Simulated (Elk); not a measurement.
# GdCd (Pm-3m): Fourier components of the computed spin density

```
CELL_PARAMETERS angstrom
3.75959 0.00000 0.00000
0.00000 3.75959 0.00000
0.00000 0.00000 3.75959
ATOMIC_POSITIONS crystal
Gd 0.50000 0.50000 0.50000
Cd 0.00000 0.00000 0.00000
```

The source of the geometry is a structure from the Materials Project; atoms and cell stay fixed.

Settings: LDA, 7×7×7 k mesh, Fermi–Dirac smearing of 0.05 eV. Elk is version 11.2.3 with local patches, all-electron APW+lo. Site moments are integrated in spheres about the atoms. Seed fields start moments on Gd1↓.

Site moments (μB): Gd1 -7.02, Cd2 -0.02. Cell moment -7.29 μB.

F_M is the Fourier component of the spin density over the cell (no orbital part, no thermal factor), F_c that of the electron density; indices refer to the reciprocal vectors of the cell shown.

| h k l | equivalent reflections | sin θ/λ (1/Å) | size of F_M (μB/cell) | size of F_c (e/cell) |
| --- | --- | --- | --- | --- |
| 0 0 0 | 1 | 0.000 | 7.295 | 112.00 |
| -1 0 0 | 6 | 0.133 | 6.176 | 14.31 |
| 1 -1 0 | 12 | 0.188 | ? | 92.83 |
| -1 -1 -1 | 8 | 0.230 | 4.812 | 13.61 |
| 0 0 -2 | 6 | 0.266 | ? | 83.09 |
| -1 -2 0 | 24 | 0.297 | 3.947 | 12.80 |
| 1 -2 1 | 24 | 0.326 | 3.580 | 76.24 |
| 0 2 -2 | 12 | 0.376 | 2.979 | 70.97 |
| 0 -3 0 | 6 | 0.399 | 2.736 | 11.67 |
| -1 2 -2 | 24 | 0.399 | 2.713 | 11.68 |
| 3 1 0 | 24 | 0.421 | 2.509 | 66.77 |
| 1 -3 1 | 24 | 0.441 | ? | 11.23 |
| -2 2 2 | 8 | 0.461 | 2.105 | 63.34 |
| -3 2 0 | 24 | 0.480 | 1.948 | 10.82 |
| -3 1 2 | 48 | 0.498 | 1.795 | 60.45 |
| 0 -4 0 | 6 | 0.532 | 1.541 | 57.99 |
| 2 -2 -3 | 24 | 0.548 | 1.417 | 10.05 |
| 4 -1 0 | 24 | 0.548 | 1.421 | 10.04 |

Question: What belongs in the row "0 0 -2", column "size of F_M (μB/cell)"?

Answer: 4.395.

Question: Fill in "size of F_M (μB/cell)" for the row "1 -1 0".

Answer: 5.404.

Question: Fill in "size of F_M (μB/cell)" for the row "1 -3 1".

Answer: 2.296.

Question: One atom carries nearly all of the moment. What form factor |F_M|/|F_M(000)| does (-1 -2 0) give?

Answer: 0.54 at sin θ/λ = 0.297 1/Å.

Elk makes no search for lower states. Without U a semilocal functional puts the f levels too near the Fermi level, which can change moments and the order of magnetic states; site and cell moments are spin moments. Spin–orbit coupling is left out although heavy atoms are present. With open f shells a run can end in a state that isn't the lowest. The magnetic state is the one that this cell and start allow. It needn't be the compound's measured order, which may need a larger cell or be absent.

The Elk run behind this (2 atoms in its input) took 28 s of wall time on 2 threads of Arm Neoverse V1. Command: `OMP_NUM_THREADS=2 elk`. The host was shared with other jobs, which can slow a run.
